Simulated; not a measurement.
# Na2Te: the crystal squeezed far

The task here is to estimate one member of a computed series from the others.

The COD entry's cell or inner coordinates are ideal or old and differ from later refinements, so a difference from it is no clean test against experiment.

Program: an electronic-structure code. Level of theory: DFT LDA, with the methods named in each step. These are calculated values, not measurements.

1 further run of the same task is left out (it didn't finish).

## The starting structure

Symmetry: Fm-3m, No. 225, cubic system. Conventional cell: a = 7.314 Å, b = 7.314 Å, c = 7.314 Å, α = 90.00°, β = 90.00°, γ = 90.00°. Na (site symmetry -43m) is surrounded by 4 Te at 3.17 Å. Te (site symmetry m-3m) is surrounded by 8 Na at 3.17 Å.

Coordinates:

```cif
data_structure
_symmetry_space_group_name_H-M 'Fm-3m'
_symmetry_Int_Tables_number 225
_cell_length_a 7.3140
_cell_length_b 7.3140
_cell_length_c 7.3140
_cell_angle_alpha 90.000
_cell_angle_beta 90.000
_cell_angle_gamma 90.000
_cell_volume 391.26
loop_
_atom_site_label
_atom_site_type_symbol
_atom_site_symmetry_multiplicity
_atom_site_Wyckoff_symbol
_atom_site_fract_x
_atom_site_fract_y
_atom_site_fract_z
_atom_site_occupancy
Na1 Na 8 c 0.25000 0.75000 0.75000 1
Te1 Te 4 a 0.00000 0.00000 0.00000 1
```

The file gives the conventional cell by its symmetry; the runs use the cell typed in the input.

Whether this phase is the stable one at these pressures isn't tested.

Atoms are numbered in the order of the input: Na1, Na2, Te3.

Set-up of the first run:

input.yaml

```yaml
crystal:
  lattice:
    - [0.0, 3.657, 3.657]
    - [3.657, 0.0, 3.657]
    - [3.657, 3.657, 0.0]
  atoms:
    - { symbol: Na, position: [0.25, 0.25, 0.25] }
    - { symbol: Na, position: [0.75, 0.75, 0.75] }
    - { symbol: Te, position: [0.0, 0.0, 0.0] }
kpoints:
  mp_grid: { grid: [9, 9, 9] }
  band_path:
    path:
      - [0.0, 0.0, 0.0]
      - [0.5, 0.0, 0.5]
      - [0.625, 0.25, 0.625]
      - [0.375, 0.375, 0.75]
      - [0.0, 0.0, 0.0]
      - [0.5, 0.5, 0.5]
      - [0.5, 0.25, 0.75]
      - [0.5, 0.0, 0.5]
    npoints: 14
scf:
  occupations: { method: fermi_dirac, width: 0.05 }
hamiltonian:
  xc: lda
  pseudopotentials: { kind: all_electron, lapw: { basis_error: 0.001 } }
output:
  forces: true
  stress: true
  eigenvalues: true
  populations: true
```

The run is started by

```bash
$ dft run input.yaml --threads 1 --pin off --max-ram 3072MiB --backend cpu --events-out ev --progress --plain --runs-dir out
```

Steps of the session up to this table: The reference volume, LAPW; Volume scaled by 1, PAW; Volume scaled by 0.8, LAPW; Volume scaled by 0.8, PAW; Volume scaled by 0.7, LAPW; Volume scaled by 0.7, PAW; Volume scaled by 0.45, LAPW; Volume scaled by 0.45, PAW.

One table of the session follows, with a row left open; its other results are not shown here.

```
method  volume over the first  volume (Å³/atom)  pressure (GPa)  gap (eV)
  LAPW                      1                 ?               ?         ?
  LAPW                    0.8            26.084            4.33      2.48
  LAPW                    0.7            22.823           11.37      2.68
  LAPW                   0.45            14.672           78.40      1.81
   PAW                      1            32.605           -1.61      1.84
   PAW                    0.8            26.084            4.32      2.48
   PAW                    0.7            22.823           11.36      2.68
   PAW                   0.45            14.672           78.33      1.81
```

**Question.** Estimate the row for LAPW, 1.

As computed: volume (Å³/atom): 32.605; pressure (GPa): -1.60; gap (eV): 1.84.

Caveats from the session: A fit over so wide a range leans to the high pressures, so B₀ can be off by several per cent. Spin-orbit coupling is left out, though the cell holds Te; in elements this heavy it can shift bands and gaps by tenths of an eV. These are semilocal Kohn-Sham gaps, which aren't the measured quantity. Such gaps usually fall short of the measured ones; spin-orbit coupling, left out here, narrows gaps with Te, so the two errors partly cancel. Warnings in the runs' records: gradients without spin orbit.

Time and hardware: 8 timed runs behind this (inputs of 3 atoms) took 3.5 to 15 s of wall time each (median 8.9 s), on one thread of Arm Neoverse V2. The hosts were shared, and the program was a development build.
